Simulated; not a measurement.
Structure: Cd4TeSe3 (Pmm2) from a database structure, at its r2SCAN minimum. The symmetry is Pmm2 (No. 25, orthorhombic); conventional cell a = 4.417 Å, b = 8.833 Å, c = 6.222 Å, 30.35 Å³ an atom. Cd has 3 Se at 2.65–2.67 Å and 1 Te at 2.82 Å; Cd has 4 Se at 2.67 Å; Cd has 2 Se at 2.67 Å and 2 Te at 2.81 Å; Te has 4 Cd at 2.81–2.82 Å; Se has 4 Cd at 2.67 Å; Se has 4 Cd at 2.65–2.67 Å.

The questions ask for values computed with a plane-wave code on this geometry. (Simulation; no magnetic order is allowed.)

Task: Is there a gap with PBE, and of what kind?

Result: With PBE the gap is 0.38 eV and direct, at Γ.

Task: Estimate the gap with PBE+SOC on 6×4×4.

Result: PBE+SOC gives a direct gap of 0.26 eV at Γ. The gap differs by -0.13 eV from PBE's.

Task: How does the gap change from PBE to r2SCAN (6×4×4)?

Result: r2SCAN gives a direct gap of 0.85 eV at Γ. The gap differs by +0.47 eV from PBE's.

Task: What do these levels agree on?

Result: Spin-orbit coupling moves PBE's least or direct gap by up to 0.129 eV, so it has to be included where a tenth of an eV counts. Among these functionals the gap stays direct.

Only the levels marked +SOC include spin-orbit coupling.

Run but not listed, since they were read on a mesh alone, on too coarse a mesh, or into states of the vacuum: HSE06, PBE0.

Run times: 5 timed runs behind this (inputs of 8 atoms) needed 26 s to 1.9 min of wall time each (median 48 s), on 4 threads of Intel Xeon 6975P-C (Granite Rapids). Among them: r2SCAN single point, 26 s; PBE band structure, 28 s; PBE relaxation, 48 s; r2SCAN relaxation, 70 s. Each time covers all that its run computed. The hosts were shared, and the program was a development build.
